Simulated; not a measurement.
# CeSb (Fm-3m): a series of runs, part 2 of 2

Earlier steps stand in the parts before.

### Step 3. Single point, PBE, collinear spin, ferromagnetic start

The input, input.yaml:

```yaml
crystal:
  lattice:
    - [0.0, 3.1995, 3.1995]
    - [3.1995, 0.0, 3.1995]
    - [3.1995, 3.1995, 0.0]
  atoms:
    - { symbol: Ce, position: [0.0, 0.0, 0.0], spin: 1.0 }
    - { symbol: Sb, position: [0.5, 0.5, 0.5] }
hamiltonian:
  xc: pbe
  pseudopotentials: { kind: paw }
magnetization:
  spin_polarized: true
kpoints:
  mp_grid: { grid: [7, 7, 7] }
scf:
  occupations: { method: gaussian, width: 0.023 }
output:
  forces: true
  stress: true
  eigenvalues: true
```

Potentials or basis: built-in PAW.

The run is started by

```
$ dft run input.yaml --threads 2 --pin off --max-ram 5632MiB --backend cpu --events-out ev --progress --plain --runs-dir out
```

The log of the run:

```text
Warning: RAYON_NUM_THREADS=2 ignored (pool sized by the plan → 2); use --threads N
band count auto-derived: 24 (N_el = 27.0; filled up to band 14; 18 by the electrons, moments and atoms)
Engine: dft, aarch64-unknown-linux-gnu
Pseudopotentials: kind: paw
Pseudopotential: Ce, paw, valence charge 12, recommended cutoff 420 eV (normal), Ce.paw
Pseudopotential: Sb, paw, valence charge 15, recommended cutoff 420 eV (normal), Sb.paw
Functional definition: PBE
  parameter kappa = 0.804
  parameter beta = 0.06672455060314922
  exchange = pbe_x(kappa = kappa, mu = beta*pi^2/3)
  correlation = pbe_c(beta = beta)
Crystal: 2 atoms, lattice volume = 65.505 Å³
Basis set: ecut = 420 eV, 1243 PW (Γ), exchange–correlation on 64×64×64 points (8 copies of the dense FFT grid, shifted against one another)
Bands: 24, of which v1, the nominal top of the filled ones, is band 14 counted from 1 (13 counted from 0)
Symmetry: 48 space group operations
Space group: Fm-3m (ITA 225), of the structure as read, at distance tolerance 4.0e-5 Å
Magnetic group: BNS 225.116 (UNI 1618), of the structure as read, at distance tolerance 4.0e-5 Å
k-points: 20 of 343
Non-local potential: Ce, projectors of the file, l = 0: 3, l = 1: 2, l = 2: 2, l = 3: 3
Non-local potential: Sb, projectors of the file, l = 0: 2, l = 1: 2, l = 2: 2, l = 3: 2
PAW form: soft (Blöchl's): semilocal exchange-correlation on the pseudo side does not see the compensation charge
PAW one-centre angular grid: Ce, 590 points (default); XC on 64 Gauss nodes
PAW one-centre angular grid: Sb, 590 points (default); XC on 64 Gauss nodes
Initial density: superposition of atomic densities (chi_scale 0.1, normalization cell, long waves kept (reshape's long-wave potential 0.00 eV rms))
Starting moments: Σ|m| = 1 μB on 1 of 2 sites
Initial wavefunctions: pseudopotential atomic-orbital guess
Functional: x = pbe(κ = 0.804, μ = 0.2195149727645171), c = pbe(β = 0.06672455060314922)
SCF iter   1: F=—  HF=-13062.883293 eV  |F-HF|=—  |Δ(HF+E_count)|=         —  Δρ=6.68e-2 (↑5.37e-2 ↓6.68e-2)  dr2=3.49e0  dr2_m=2.69e-1  M=0.554 μB ∫|m|=0.576 μB  β_m=0.30  ethr=3.10e-3  ⟨swp⟩=6.0  Hψ=4516  notcnv=0  defer=1
Mixer restart at iter 1: flushing history
preconditioner: auto → Kerker (q_TF=auto, 2.354 Å⁻¹)  [metal: Δε(μ)=0.003 eV  Ē_g=4.757 eV  σ=0.023 eV  W_gap=0.08  n_scr=14 (ndim 8)  ℏωp=13.8 eV  f_vac=0.001  D(μ)=7.83/eV (n_scr^D=112)]
spin=Collinear: Kerker preconditioning applied to the charge; magnetization (m = ρ↑ − ρ↓) channel mixes plain (no charge-response kernel on spin).
SCF iter   2: F=—  HF=-13062.424665 eV  |F-HF|=—  |Δ(HF+E_count)|=   4.59e-1  Δρ=4.92e-2 (↑3.23e-2 ↓4.92e-2)  dr2=1.48e0  dr2_m=1.30e-1  M=0.641 μB ∫|m|=0.666 μB  β_m=0.54  ethr=3.10e-3  ⟨swp⟩=3.1  Hψ=2173  notcnv=0  defer=86
SCF iter   3: F=—  HF=-13062.036498 eV  |F-HF|=—  |Δ(HF+E_count)|=   3.88e-1  Δρ=9.21e-3 (↑7.57e-3 ↓9.21e-3)  dr2=2.66e-2  dr2_m=2.00e-2  M=0.720 μB ∫|m|=0.774 μB  β_m=0.77  ethr=3.10e-3  ⟨swp⟩=3.9  Hψ=2417  notcnv=0  defer=93
SCF iter   4: F=—  HF=-13062.146217 eV  |F-HF|=—  |Δ(HF+E_count)|=   1.10e-1  Δρ=6.68e-3 (↑6.68e-3 ↓2.44e-3)  dr2=1.80e-2  dr2_m=1.11e-2  M=0.772 μB ∫|m|=0.833 μB  β_m=0.89  ethr=9.84e-5  ⟨swp⟩=3.8  Hψ=2406  notcnv=0  defer=123
SCF iter   5: F=—  HF=-13062.191047 eV  |F-HF|=—  |Δ(HF+E_count)|=   4.48e-2  Δρ=4.63e-3 (↑4.63e-3 ↓2.30e-3)  dr2=6.53e-3  dr2_m=6.78e-3  M=0.855 μB ∫|m|=0.914 μB  β_m=0.94  ethr=6.66e-5  ⟨swp⟩=3.0  Hψ=2094  notcnv=0  defer=126
SCF iter   6: F=—  HF=-13062.201304 eV  |F-HF|=—  |Δ(HF+E_count)|=   1.03e-2  Δρ=3.49e-3 (↑3.49e-3 ↓1.52e-3)  dr2=2.77e-3  dr2_m=3.45e-3  M=0.921 μB ∫|m|=0.990 μB  β_m=0.89  ethr=2.42e-5  ⟨swp⟩=4.4  Hψ=2445  notcnv=0  defer=120
SCF iter   7: F=—  HF=-13062.204724 eV  |F-HF|=—  |Δ(HF+E_count)|=   3.42e-3  Δρ=1.53e-3 (↑1.53e-3 ↓7.18e-4)  dr2=5.68e-4  dr2_m=7.28e-4  M=0.898 μB ∫|m|=0.967 μB  β_m=0.95  ethr=1.03e-5  ⟨swp⟩=3.0  Hψ=2084  notcnv=0  defer=118
SCF iter   8: F=—  HF=-13062.205620 eV  |F-HF|=—  |Δ(HF+E_count)|=   8.96e-4  Δρ=2.57e-4 (↑2.57e-4 ↓2.04e-4)  dr2=1.38e-5  dr2_m=2.45e-5  M=0.884 μB ∫|m|=0.951 μB  β_m=0.97  ethr=2.10e-6  ⟨swp⟩=3.0  Hψ=1941  notcnv=0  defer=118
SCF iter   9: F=—  HF=-13062.206328 eV  |F-HF|=—  |Δ(HF+E_count)|=   7.08e-4  Δρ=1.69e-4 (↑1.69e-4 ↓5.82e-5)  dr2=3.06e-5  dr2_m=3.35e-6  M=0.882 μB ∫|m|=0.947 μB  β_m=0.91  ethr=5.10e-8  ⟨swp⟩=2.3  Hψ=1911  notcnv=0  defer=115
SCF iter  10: F=—  HF=-13062.206354 eV  |F-HF|=—  |Δ(HF+E_count)|=   2.64e-5  Δρ=7.61e-5 (↑7.61e-5 ↓3.65e-5)  dr2=2.16e-6  dr2_m=1.75e-6  M=0.879 μB ∫|m|=0.944 μB  β_m=0.89  ethr=5.10e-8  ⟨swp⟩=2.0  Hψ=1777  notcnv=0  defer=115
SCF iter  11: F=—  HF=-13062.407309 eV  |F-HF|=—  |Δ(HF+E_count)|=         —  Δρ=1.12e-2 (↑1.12e-2 ↓3.92e-4)  dr2=1.50e-2  dr2_m=1.93e-2  M=0.903 μB ∫|m|=0.971 μB  β_m=1.00  ethr=7.98e-9  ⟨swp⟩=2.0  Hψ=1509  notcnv=0  defer=115
Mixer restart at iter 11: flushing history
SCF iter  12: F=—  HF=-13062.160542 eV  |F-HF|=—  |Δ(HF+E_count)|=   2.47e-1  Δρ=1.01e-3 (↑1.01e-3 ↓4.09e-4)  dr2=2.25e-4  dr2_m=1.79e-4  M=0.897 μB ∫|m|=0.974 μB  β_m=0.89  ethr=1.85e-4  ⟨swp⟩=3.0  Hψ=1722  notcnv=0  defer=115
SCF iter  13: F=—  HF=-13062.161154 eV  |F-HF|=—  |Δ(HF+E_count)|=   6.12e-4  Δρ=3.69e-4 (↑3.69e-4 ↓1.44e-4)  dr2=6.62e-5  dr2_m=2.54e-5  M=0.893 μB ∫|m|=0.972 μB  β_m=0.95  ethr=8.33e-7  ⟨swp⟩=2.0  Hψ=1833  notcnv=0  defer=117
SCF iter  14: F=—  HF=-13062.161265 eV  |F-HF|=—  |Δ(HF+E_count)|=         —  Δρ=7.26e-5 (↑7.26e-5 ↓4.54e-5)  dr2=3.84e-6  dr2_m=4.49e-7  M=0.891 μB ∫|m|=0.970 μB  ethr=2.45e-7  ⟨swp⟩=2.0  Hψ=1786  notcnv=0  defer=117
Mixer restart at iter 14: flushing history
SCF iter  15: F=—  HF=-13062.206356 eV  |F-HF|=—  |Δ(HF+E_count)|=         —  Δρ=1.03e-5 (↑1.03e-5 ↓6.63e-6)  dr2=8.00e-8  dr2_m=2.05e-8  M=0.878 μB ∫|m|=0.942 μB  β_m=0.95  ethr=7.98e-9  ⟨swp⟩=4.2  Hψ=2731  notcnv=0  defer=105
SCF iter  16: F=—  HF=-13062.206357 eV  |F-HF|=—  |Δ(HF+E_count)|=   5.26e-7  Δρ=8.16e-6 (↑8.16e-6 ↓3.02e-6)  dr2=2.64e-8  dr2_m=1.31e-8  M=0.878 μB ∫|m|=0.942 μB  β_m=0.97  ethr=2.96e-10  ⟨swp⟩=2.0  Hψ=1503  notcnv=0  defer=105
SCF iter  17: F=—  HF=-13062.206357 eV  |F-HF|=—  |Δ(HF+E_count)|=   9.54e-8  Δρ=2.60e-6 (↑2.60e-6 ↓9.73e-7)  dr2=2.22e-9  dr2_m=1.33e-9  M=0.878 μB ∫|m|=0.942 μB  β_m=0.99  ethr=9.79e-11  ⟨swp⟩=2.0  Hψ=1507  notcnv=0  defer=105
iter 18 did not close the SCF: its close was put off for a magnetic moment that had not settled (scf_convergence_deferred on its scf_iter line)
SCF iter  18: F=-13062.206357 eV  HF=-13062.206357 eV  |F-HF|=3.95e-8  |Δ(HF+E_count)|=   1.26e-8  Δρ=8.08e-6 (↑8.08e-6 ↓1.10e-6)  dr2=4.38e-8  dr2_m=1.14e-8  M=0.878 μB ∫|m|=0.942 μB  β_m=0.99  ethr=8.22e-12  ⟨swp⟩=6.7  Hψ=4232  notcnv=0
SCF iter  19: F=-13062.206357 eV  HF=-13062.206357 eV  |F-HF|=3.27e-11  |Δ(HF+E_count)|=   3.54e-9  Δρ=2.55e-7 (↑1.97e-7 ↓2.55e-7)  dr2=1.92e-10  dr2_m=5.54e-12  M=0.878 μB ∫|m|=0.942 μB  ethr=8.22e-12  ⟨swp⟩=1.4  Hψ=2659  notcnv=0
SCF 1 converged in 19 iterations: F = -13062.206357 eV  dr2 = 1.92e-10
SCF converged after 19 iterations
Magnetization: 0.8781 μB (13.9390 up, 13.0610 down)
Absolute magnetization: 0.9427 μB (∫|ρ↑−ρ↓|, with the PAW one-centre terms)
Spin contamination: 0.0105 ħ² per cell (⟨S²⟩ above its minimum at these occupations)
Per-site moments (μB) at R_I (Å): [(0.8376809005199067, 1.3197937499999999), (-0.02892808331913171, 1.3197937499999999)]
Free energy (F): -13062.206357 eV
Harris-Foulkes:  -13062.206357 eV  (|F-HF|=3.27e-11)
Internal energy: -13062.205105 eV  (E = F + TS)
E sigma→0 (E₀):  -13062.205731 eV
Entropy (-TS):   -0.001252 eV (-0.626 meV/atom)
Fermi energy:    10.677646 eV
--- Per-component energies (eV) ---
  E_band       = -195.517830
  E_kinetic    = 575.410542
  E_local      = -2110.156680  (includes V_loc(G=0)·N_el)
  E_nonlocal   = 325.170922
  E_hartree    = 909.712360
  E_xc         = -360.586776
  E_vxc        = -342.671416  (∫ρ·V_xc dr)
  E_paw        = -10056.814111  (= ΣΔE_a)
  E_vpaw       = -462.695379  (= ΣTr[D̂ρ^β])
  E_aug_tail   = -0.000001  (compensation charges beyond the density's cutoff)
  E_ewald      = -2344.941360
  E_smearing   = -0.001252  (= −TS)
  E_closure    = 0.000000  (closes the sum)
  Σ components = -13062.206357   (vs F -13062.206357, Δ=0.00e0)
--- Forces (eV/Å), atoms counted from 1 ---
  atom   1  Ce    -0.00000000     0.00000000    -0.00000000
  atom   2  Sb     0.00000000    -0.00000000    -0.00000000
  max |Σ_I F_I| component: 7.38e-29 eV/Å
--- Stress (GPa, compression-positive) ---
        0.062639      -0.000000       0.000000
       -0.000000       0.062639      -0.000000
       -0.000000      -0.000000       0.062639
  P = ⅓ Tr σ = 0.0626 GPa (0.626 kbar)
--- Band table (eV; the first three rows and the last of 40) ---
  k-point 0 ↑: bands = ["-24.1874", "-17.3973", "-17.3973", "-17.3666", "-17.3666", "-17.3666", "-6.8886", "-6.8886", "-6.8886", "1.2322", "10.0093", "10.0093", "10.0093", "10.5193", "11.2241", "11.2241", "11.2241", "11.5204", "11.5204", "11.5204", "12.2476", "12.2476", "12.3315", "12.3315"]
  k-point 1 ↑: bands = ["-24.1844", "-17.3978", "-17.3978", "-17.3665", "-17.3662", "-17.3662", "-6.9485", "-6.8890", "-6.8890", "1.4518", "9.3737", "9.7112", "9.7112", "10.5094", "11.0991", "11.1371", "11.1371", "11.2255", "11.2644", "11.2644", "11.9528", "11.9528", "12.4653", "13.8616"]
  k-point 2 ↑: bands = ["-24.1777", "-17.3989", "-17.3989", "-17.3662", "-17.3654", "-17.3654", "-7.0775", "-6.8900", "-6.8900", "1.9973", "8.0425", "9.0949", "9.0949", "10.5378", "10.9130", "10.9680", "10.9680", "11.1008", "11.1008", "11.2288", "12.6396", "12.6396", "12.8165", "15.7613"]
  k-point 19 ↓: bands = ["-23.7731", "-17.4039", "-17.3978", "-17.3712", "-17.3702", "-17.3684", "-6.7529", "-6.7517", "-6.6535", "2.1979", "8.3007", "8.8263", "9.0102", "11.1989", "11.2975", "11.3865", "11.4053", "11.4434", "11.5555", "11.9869", "12.8559", "13.6263", "14.4955", "14.6275"]
```

Run time: 5.5 s. Hardware: 2 threads of Arm Neoverse V1, shared host; peak memory 0.4 GiB.

What came out:

```yaml
Free_energy: -13062.2064 eV
Pressure: 0.1 GPa
Band_gap_on_the_k_mesh: none (metal or under the smearing width)
Net_moment: 0.88 μB per cell
Absolute_moment: 0.94 μB per cell
Site_moments: Ce +0.84; Sb -0.03 μB
```

Caveat: the magnetic or orbital state may not be the lowest; spin-orbit coupling is left out, which moves the levels of the heavy elements; without U or exact exchange the f levels are misplaced, which can close gaps and shift moments and volumes.
